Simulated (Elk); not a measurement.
Write the native input for Elk 11.2.3 (patched build) that does the following.

| Property | Result |
| --- | --- |
| Task | single point |
| Functional | PBE |
| Potentials or basis | APW+lo |
| rgkmax | 8 |
| k mesh | 7 × 7 × 1 |
| Occupations | fermi-dirac, width 0.05 eV |
| Spin | no spin polarisation |
| tasks | [0, 33, 43, 53] |
| Muffin-tin radii | Bi 2.8 bohr |
| gmaxvr | 14 |
| lmaxapw | 9 |
| lmaxo | 8 |
| nrmtscf | 1.5 |
| nempty | 8 |
| epspot | 1e-06 |
| epsengy | 1e-05 |
| maxscl | 120 |
| tforce | yes |
| tshift | no |

The system is Bi, a slab with vacuum.

```
Bi
1.0
     4.53900    0.00000    0.00000
    -2.26950    3.93089    0.00000
     0.00000    0.00000   32.74350
Bi
4
Direct
  0.66667 0.33333 0.22905
  0.33333 0.66667 0.40968
  0.66667 0.33333 0.59032
  0.33333 0.66667 0.77095
```

The cell isn't the ideal one: the (0 0 1) slab of Bi, cut from the database cell, not relaxed.

These files were run (other wordings do the same):

elk.in

```
tasks
  0
  33
  43
  53

xctype
  20

rgkmax
  8.0

gmaxvr
  14.0

lmaxapw
  9

lmaxo
  8

nrmtscf
  1.5

nempty
  8

epspot
  1e-06

epsengy
  1e-05

maxscl
  120

stype
  3

swidth
  0.001837466

tforce
  .true.

plot3d
  0 0 0
  1 0 0
  0 1 0
  0 0 1
  17 17 117

tshift
  .false.

sppath
  './'

avec
  8.57746744610 0.00000000000 0.00000000000
  -4.28873372288 7.42830470847 0.00000000000
  0.00000000000 0.00000000000 61.87624736168

atoms
  1
  'Bi.in'
  4
  0.6666666667 0.3333333334 0.2290530945   0.000 0.000 0.000
  0.3333333333 0.6666666666 0.4096843648   0.000 0.000 0.000
  0.6666666667 0.3333333334 0.5903156352   0.000 0.000 0.000
  0.3333333333 0.6666666666 0.7709469055   0.000 0.000 0.000

ngridk
  7 7 1
```

Bi.in

```
 'Bi'                                       : spsymb
 'bismuth'                                  : spname
  -83.0000                                  : spzn
   380947.9285                              : spmass
  0.219529E-06    2.8000    49.7254    700    : rminsp, rmt, rmaxsp, nrmt
  24                                        : nstsp
   1   0   1   2.00000  T                   : nsp, lsp, ksp, occsp, spcore
   2   0   1   2.00000  T
   2   1   1   2.00000  T
   2   1   2   4.00000  T
   3   0   1   2.00000  T
   3   1   1   2.00000  T
   3   1   2   4.00000  T
   3   2   2   4.00000  T
   3   2   3   6.00000  T
   4   0   1   2.00000  T
   4   1   1   2.00000  T
   4   1   2   4.00000  T
   4   2   2   4.00000  T
   4   2   3   6.00000  T
   4   3   3   6.00000  T
   4   3   4   8.00000  T
   5   0   1   2.00000  T
   5   1   1   2.00000  T
   5   1   2   4.00000  T
   5   2   2   4.00000  F
   5   2   3   6.00000  F
   6   0   1   2.00000  F
   6   1   1   1.00000  F
   6   1   2   2.00000  F
   1                                        : apword
    0.1500   0  F                           : apwe0, apwdm, apwve
   0                                        : nlx
   5                                        : nlorb
   0   2                                    : lorbl, lorbord
    0.1500   0  F                           : lorbe0, lorbdm, lorbve
    0.1500   1  F
   1   2                                    : lorbl, lorbord
    0.1500   0  F                           : lorbe0, lorbdm, lorbve
    0.1500   1  F
   2   2                                    : lorbl, lorbord
    0.1500   0  F                           : lorbe0, lorbdm, lorbve
    0.1500   1  F
   2   2                                    : lorbl, lorbord
    0.1500   0  F                           : lorbe0, lorbdm, lorbve
   -0.9498   0  T
   0   2                                    : lorbl, lorbord
    0.1500   0  F                           : lorbe0, lorbdm, lorbve
   -0.5393   0  T
```

Potentials or basis: APW+lo.

The run is started by

```console
$ OMP_NUM_THREADS=8 elk
```

Results of the run:

```json
{
 "Largest force": "0.031 eV/Å",
 "Band gap on the k mesh": "none (metal or under the smearing width)",
 "Work function": "4.82 eV",
 "Density of states at the Fermi level": "12.31 states/eV per cell"
}
```

Caveat: levels beside a vacuum are less certain in this program; with lmaxo under 10 this program's forces and energies of distorted or low-symmetry cells aren't converged; spin-orbit coupling is left out, which moves the levels of the heavy elements; forces at this basis size can be off by some per cent; some core charge leaks from the spheres.

Run time: 2.2 min on 8 threads of Arm Neoverse V2, with other jobs on the host, peak memory 1.6 GiB.
